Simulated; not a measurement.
Input and command of a calculation (plane waves; scalar-relativistic PAW potentials unless the input names others):

```yaml
crystal:
  lattice:
    - [5.9989799703, -1.8563884061, -0.0114046485]
    - [5.9989799703, 1.8563884061, -0.0114046485]
    - [-1.8623890159, 0.0, 6.1583746753]
  atoms:
    - { symbol: V, position: [0.6963878085, 0.6963878085, 0.2793145246], spin: 0.69 }
    - { symbol: V, position: [0.3036121915, 0.3036121915, 0.7206854754], spin: 0.69 }
    - { symbol: V, position: [0.6002899932, 0.6002899932, 0.7031791968], spin: 1.01 }
    - { symbol: V, position: [0.3997100068, 0.3997100068, 0.2968208032], spin: 1.01 }
    - { symbol: O, position: [0.637229882, 0.637229882, 0.0064087414] }
    - { symbol: O, position: [0.362770118, 0.362770118, 0.9935912586] }
    - { symbol: O, position: [0.7673104402, 0.7673104402, 0.6579253017] }
    - { symbol: O, position: [0.2326895598, 0.2326895598, 0.3420746983] }
    - { symbol: O, position: [0.5588404241, 0.5588404241, 0.3677651676] }
    - { symbol: O, position: [0.4411595759, 0.4411595759, 0.6322348324] }
    - { symbol: O, position: [0.8650128091, 0.8650128091, 0.2957108747] }
    - { symbol: O, position: [0.1349871909, 0.1349871909, 0.7042891253] }
basis:
  ecutwfc: 420
kpoints:
  mp_grid: { grid: [10, 10, 6] }
hamiltonian:
  xc: pbe
  hubbard: { sites: [{ species: O, l: f, u_eff: 4.0 }] }
scf:
  occupations: { method: gaussian, width: 0.1 }
  max_iter: 50
output:
  forces: true
  eigenvalues: true
  stress: true
magnetization:
  spin_polarized: true
```

```bash
dft run input.yaml --threads 4 --pin off --max-ram 10240MiB --backend cpu --events-out ev --progress --plain --runs-dir out
```

**Question.** What will the program do with this input?

**Answer.** The program refuses it, because of a U on a shell that isn't there (hamiltonian.hubbard: not typed → {"sites": [{"species": "O", "l": "f", "u_eff": 4.0}]}). Without that key it is accepted.

Abridged log:
```
Error: inconsistent input (hamiltonian.hubbard.sites[].l, hamiltonian.hubbard.sites[].shell): the file of O doesn't list 4f, and it can't be added: PBE doesn't bind the shell 4f of the free atom, whose level lies at +1.15 eV. Type an atom or ion with it (hamiltonian.pseudopotentials.projection_atoms), take another file or name another shell
```